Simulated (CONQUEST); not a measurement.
Crystal: LiMnAs.

```
As Mn Li
1.0
     4.26300    0.00000    0.00000
     0.00000    4.26300    0.00000
     0.00000    0.00000    6.17900
As Mn Li
2 2 2
Direct
  0.00000 0.50000 0.75800
  0.50000 0.00000 0.24200
  0.50000 0.50000 0.00000
  0.00000 0.00000 0.00000
  0.50000 0.50000 0.50000
  0.00000 0.00000 0.50000
```

```yaml
Program: CONQUEST 1.3
Task: single point
Functional: PBE
Potentials_or_basis: PseudoDojo NC PBE, DZP, grid cutoff 150 Ha
k_mesh: 6 × 6 × 5
Occupations: fermi-dirac, width 0.05 eV
Spin: collinear spin, ferromagnetic start
Starting_moments: "[0.0, 0.0, 4.0, 4.0, 0.0, 0.0] μB"
```

On this cell: pressure -0.1 GPa; largest force 0.274 eV/Å; net moment 8.53 μB per cell; site moments As -0.11; Mn +4.33; Li +0.05 μB; band gap on the k mesh none (metal or under the smearing width).

The same run follows on a disturbed copy (atoms moved at random, drawn with an rms of 0.05 Å):

```
CELL_PARAMETERS angstrom
4.26300 0.00000 0.00000
0.00000 4.26300 0.00000
0.00000 0.00000 6.17900
ATOMIC_POSITIONS crystal
As 0.00087 0.50516 0.77145
As 0.50688 0.00765 0.25162
Mn 0.48671 0.49962 0.99472
Mn 0.00554 0.99931 0.00054
Li 0.50869 0.49969 0.49932
Li 0.00516 0.01052 0.49940
```

**Question.** What changes?

**Answer.** The energy (extrapolated to zero smearing) moves by +9.9 meV/atom; pressure 0.2 GPa; largest force 0.704 eV/Å; net moment 8.49 μB per cell; site moments As -0.12, -0.10; Mn +4.31; Li +0.05 μB; band gap on the k mesh none (metal or under the smearing width).

Forces on the atoms (eV/Å):
```
As  -0.270 -0.100 -0.345
As  -0.089 -0.177 -0.672
Mn   0.457  0.092  0.527
Mn  -0.090  0.131  0.345
Li  -0.034  0.101  0.063
Li   0.026 -0.051  0.090
```

Stress tensor (GPa, compression positive):
```
 0.58 -0.02  0.49
-0.02  0.10  0.16
 0.49  0.16 -0.10
```

Caveats: moments can come out somewhat high in this basis; the basis of atomic orbitals isn't converged, which shifts pressures, moduli and gaps; only a ferromagnetic start was run, and an antiferromagnetic order may lie lower in energy.

Of two timed runs behind this (PBE single point), the shorter took 5.2 min of wall time and the longer 5.7 min, on one thread of Intel Xeon Platinum 8488C (Sapphire Rapids). Launch command: `OMP_NUM_THREADS=1 Conquest`. The hosts were shared with other jobs, which can slow a run.
